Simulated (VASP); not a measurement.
Write the native input for VASP 6.6.1 that does the following.

| Quantity | Value |
| --- | --- |
| Task | single point |
| Functional | PBEsol |
| Potentials or basis | VASP PAW PBE potentials, release 64 (H, Cl) |
| Cutoff | 520 eV |
| k mesh | 6 × 6 × 4 |
| Occupations | gaussian, width 0.02 eV |
| Spin | no spin polarisation |
| Dipole correction | no |
| Further INCAR settings | ALGO = Normal; EDIFF = 1e-07; NBANDS = 16 |

The structure of HCl lies in POSCAR:

```
HCl
1.0
    3.9288152430      0.0000000000      0.0000000000
    0.0000000000      3.9412351450      0.0000000000
    0.0000000000      0.0000000000      5.2563121924
H Cl
2 2
Direct
    0.0000000000      0.0000000000      0.7104031446
    0.5000000000      0.5000000000      0.2104031446
    0.0000000000      0.0000000000      0.9575968554
    0.5000000000      0.5000000000      0.4575968554
```

The cell comes from a database or a generator and needn't be the stable form of this composition.

The cell isn't the ideal one: the same crystal in its conventional cell.

The input as run:

INCAR

```
SYSTEM = HCl
ALGO     = Normal         ! electronic algorithm
EDIFF    = 1E-7           ! SCF threshold, eV
ENCUT    = 520            ! plane-wave cutoff, eV
GGA      = PS             ! functional
ISIF     = 2              ! what is computed and relaxed
ISMEAR   = 0              ! smearing method
LASPH    = .TRUE.         ! aspherical terms in the spheres
LCHARG   = .FALSE.        ! write CHGCAR
LREAL    = .FALSE.        ! projectors in reciprocal space
LWAVE    = .FALSE.        ! write WAVECAR
NBANDS   = 16             ! bands
NELM     = 100            ! most SCF steps
PREC     = Accurate       ! precision mode
SIGMA    = 0.02           ! smearing width, eV
```

KPOINTS

```
k-points
0
G
  6 6 4
  0 0 0
```

Potentials or basis: VASP PAW PBE potentials, release 64 (H, Cl).

The run is started by

```console
$ cat potpaw_PBE.64/H/POTCAR potpaw_PBE.64/Cl/POTCAR > POTCAR
$ mpirun -np 1 vasp_std > vasp.out
```

It gave:

* Pressure: -0.3 GPa
* Largest force: 0.103 eV/Å
* Band gap on the k mesh: 5.09 eV

Caveat: the PAW data sets were made with another functional, which shifts forces and pressure a little.

Run time: 84 s on 1 thread of Intel(R) Xeon(R) Platinum 8375C CPU @ 2.90GHz (Ice Lake), with other jobs on the host, peak memory 0.2 GiB.
